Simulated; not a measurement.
Space group Pm-3m (No. 221). a = 3.921 Å, b = 3.921 Å, c = 3.921 Å, α = 90.00°, β = 90.00°, γ = 90.00°
| atom | site | symmetry | x | y | z |
| --- | --- | --- | --- | --- | --- |
| Nb | 1a | m-3m | 0.0000 | 0.0000 | 0.0000 |
| Ir | 3c | 4/mm.m | 0.0000 | 0.5000 | 0.5000 |

Equation of state of this NbIr3 structure (not necessarily the ground state), with shape and atoms relaxed at each volume where symmetry leaves them free. It has no gap at any of these volumes. The calculation used DFT PBE, scalar-relativistic, plane waves, PAW.

Cutoff 420 eV; k points 12×12×12 on the computed 4-atom cell (Γ-centred); Gaussian smearing, width 0.10 eV; no spin polarisation.

```json
{"V (Å³/atom)": "13.267", "E − E(largest V) (meV/atom)": "148.87", "P (GPa)": "54.45"}
{"V (Å³/atom)": "13.719", "E − E(largest V) (meV/atom)": "20.40", "P (GPa)": "37.11"}
{"V (Å³/atom)": "14.171", "E − E(largest V) (meV/atom)": "-63.16", "P (GPa)": "22.54"}
{"V (Å³/atom)": "14.623", "E − E(largest V) (meV/atom)": "-108.95", "P (GPa)": "10.28"}
{"V (Å³/atom)": "15.076", "E − E(largest V) (meV/atom)": "-122.99", "P (GPa)": "-0.02"}
{"V (Å³/atom)": "15.528", "E − E(largest V) (meV/atom)": "-110.35", "P (GPa)": "-8.67"}
{"V (Å³/atom)": "15.980", "E − E(largest V) (meV/atom)": "-75.32", "P (GPa)": "-15.92"}
{"V (Å³/atom)": "16.583", "E − E(largest V) (meV/atom)": "0.00", "P (GPa)": "-23.77"}
```

Problem. Fit a third-order Birch–Murnaghan equation to E(V).

Solution. V0 = 15.07 Å³/atom, B0 = 314 GPa, B0' = 4.8.

Spin-orbit coupling is left out, which matters for the bands of heavy elements.

Cost: 8 runs of about 0.72 core-minutes in all, on AMD EPYC 9R45 (Zen 5) (shared hosts).